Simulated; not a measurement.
**Tl2S with potassium replacing Tl — gradients around a point defect**

Defect: potassium replacing Tl, neutral cell, 27 atoms; a cell of Tl2S (space group R3) built from an entry of the Crystallography Open Database (COD), with all atoms left at the host's positions.

```yaml
crystal:
  lattice:
    - [6.07500, 3.50740, 6.06333]
    - [-6.07500, 3.50740, 6.06333]
    - [0.00000, -7.01481, 6.06333]
  atoms:
    - { symbol: Tl, position: [0.04760, 0.99920, 0.71890] }
    - { symbol: Tl, position: [0.71890, 0.04760, 0.99920] }
    - { symbol: Tl, position: [0.99920, 0.71890, 0.04760] }
    - { symbol: Tl, position: [0.37160, 0.34110, 0.99660] }
    - { symbol: Tl, position: [0.99660, 0.37160, 0.34110] }
    - { symbol: Tl, position: [0.34110, 0.99660, 0.37160] }
    - { symbol: Tl, position: [0.70730, 0.66620, 0.32890] }
    - { symbol: Tl, position: [0.32890, 0.70730, 0.66620] }
    - { symbol: Tl, position: [0.66620, 0.32890, 0.70730] }
    - { symbol: K, position: [0.34530, 0.96990, 0.99860] }
    - { symbol: Tl, position: [0.99860, 0.34530, 0.96990] }
    - { symbol: Tl, position: [0.96990, 0.99860, 0.34530] }
    - { symbol: Tl, position: [0.62450, 0.29350, 0.33580] }
    - { symbol: Tl, position: [0.33580, 0.62450, 0.29350] }
    - { symbol: Tl, position: [0.29350, 0.33580, 0.62450] }
    - { symbol: Tl, position: [0.95620, 0.62620, 0.67260] }
    - { symbol: Tl, position: [0.67260, 0.95620, 0.62620] }
    - { symbol: Tl, position: [0.62620, 0.67260, 0.95620] }
    - { symbol: S, position: [0.03650, 0.03650, 0.03650] }
    - { symbol: S, position: [0.30783, 0.30783, 0.30783] }
    - { symbol: S, position: [0.64057, 0.64057, 0.64057] }
    - { symbol: S, position: [0.02940, 0.68740, 0.36390] }
    - { symbol: S, position: [0.36390, 0.02940, 0.68740] }
    - { symbol: S, position: [0.68740, 0.36390, 0.02940] }
    - { symbol: S, position: [0.97920, 0.30420, 0.65660] }
    - { symbol: S, position: [0.65660, 0.97920, 0.30420] }
    - { symbol: S, position: [0.30420, 0.65660, 0.97920] }
```

Sites (sets of like atoms) are named by element and the number of their first atom in this list.

The defect sits at fractional position (0.3453, 0.9699, 0.9986).

Computed with an electronic-structure code: DFT, PBE, plane waves and PAW, scalar-relativistic, 420 eV cutoff, Γ-centred 2×2×2 k-points, Fermi–Dirac smearing 0.01 eV.

Conventions: |V_zz| ≥ |V_yy| ≥ |V_xx|, η = (V_xx − V_yy)/V_zz, C_Q = eQV_zz/h.

Moments used: Q(39K) = 60.30 mb; Q(33S) = -69.40 mb. A dash for C_Q marks nuclei without such a moment.

The last gradient column comes from a run on the pure host: its own cell of 27 atoms at the same lattice, PBE, 3×3×3 k-points, atoms as given. Small differences can come from the two k-meshes.

(1) What gradients do the nuclei at and around the defect feel?

## Answers

(1) The run is not spin-polarised.

```json
{"site": "K", "atoms alike": "1", "distance (Å)": "0.00", "V_zz (10²¹ V/m²)": "-0.91", "η": "0.39", "C_Q (MHz)": "-1.33", "V_zz (η) in the pure host": "Tl 12.24 (0.71)"}
{"site": "S19", "atoms alike": "1", "distance (Å)": "2.82", "V_zz (10²¹ V/m²)": "-3.74", "η": "0.39", "C_Q (MHz)": "6.27", "V_zz (η) in the pure host": "-1.45 (0.00)"}
{"site": "S23", "atoms alike": "1", "distance (Å)": "2.85", "V_zz (10²¹ V/m²)": "-3.80", "η": "0.60", "C_Q (MHz)": "6.38", "V_zz (η) in the pure host": "-2.01 (0.25)"}
{"site": "S27", "atoms alike": "1", "distance (Å)": "3.02", "V_zz (10²¹ V/m²)": "-3.83", "η": "0.14", "C_Q (MHz)": "6.43", "V_zz (η) in the pure host": "-1.63 (0.30)"}
{"site": "Tl4", "atoms alike": "1", "distance (Å)": "3.48", "V_zz (10²¹ V/m²)": "-11.95", "η": "0.84", "C_Q (MHz)": "–", "V_zz (η) in the pure host": "9.89 (0.97)"}
{"site": "Tl6", "atoms alike": "1", "distance (Å)": "3.50", "V_zz (10²¹ V/m²)": "-11.18", "η": "0.93", "C_Q (MHz)": "–", "V_zz (η) in the pure host": "9.89 (0.97)"}
{"site": "Tl18", "atoms alike": "1", "distance (Å)": "3.54", "V_zz (10²¹ V/m²)": "-11.88", "η": "0.76", "C_Q (MHz)": "–", "V_zz (η) in the pure host": "-11.69 (0.76)"}
{"site": "Tl2", "atoms alike": "1", "distance (Å)": "3.64", "V_zz (10²¹ V/m²)": "-15.23", "η": "0.50", "C_Q (MHz)": "–", "V_zz (η) in the pure host": "-14.61 (0.54)"}
{"site": "Tl14", "atoms alike": "1", "distance (Å)": "3.91", "V_zz (10²¹ V/m²)": "-13.87", "η": "0.55", "C_Q (MHz)": "–", "V_zz (η) in the pure host": "-13.26 (0.65)"}
{"site": "S25", "atoms alike": "1", "distance (Å)": "5.34", "V_zz (10²¹ V/m²)": "-1.47", "η": "0.34", "C_Q (MHz)": "2.46", "V_zz (η) in the pure host": "-1.63 (0.30)"}
{"site": "Tl16", "atoms alike": "1", "distance (Å)": "6.43", "V_zz (10²¹ V/m²)": "-12.07", "η": "0.71", "C_Q (MHz)": "–", "V_zz (η) in the pure host": "-11.69 (0.76)"}
```

The nearest sites are listed, then the nearest (where missing) and the farthest of each element: 11 of 27 sites, with |V_zz| up to 15.24 on the others.

Against the pure host, among the host's own atoms, the gradient tensor moves most on S23 at 2.85 Å, by 4.20 along its most changed direction (V_zz from -2.01 to -3.80, now along another axis); on Tl16, the farthest listed (6.43 Å), it moves by 0.46. On S19, S23, Tl4 and Tl6 the largest value lies along another axis than in the host, so the two V_zz can't be compared directly.

The impurity has 3 S at 2.82–3.02 Å.

The defect repeats with the cell of 27 atoms, so it feels its images. Tl16 lies about as near to a second image as to the first, so V_zz and η there (zeros too) aren't those beside a lone defect. Spin–orbit coupling is left out, which by the program's warning shifts gradients at and beside heavy atoms such as Tl by some per cent, and by up to a factor of two. With a gap of 0.9 eV on this mesh, small gradients can still move by 0.1 × 10²¹ V/m² or more as the k-mesh gets denser. The neighbours have not yet relaxed around the defect (largest force 0.72 eV/Å), and relaxing can change the values around it severalfold. Where η is near 1 the sign of V_zz means little.

Of two timed runs behind this (inputs of 27 atoms), the shorter took 72 s of wall time and the longer 1.9 min, on 1 to 4 threads of Arm Neoverse N1 or Arm Neoverse V1. Launch command of the longer: `dft run input.yaml --threads 1 --pin off --max-ram 3072MiB --backend cpu --events-out ev --progress --plain --runs-dir out`. The machines were shared, and the program was a development build.
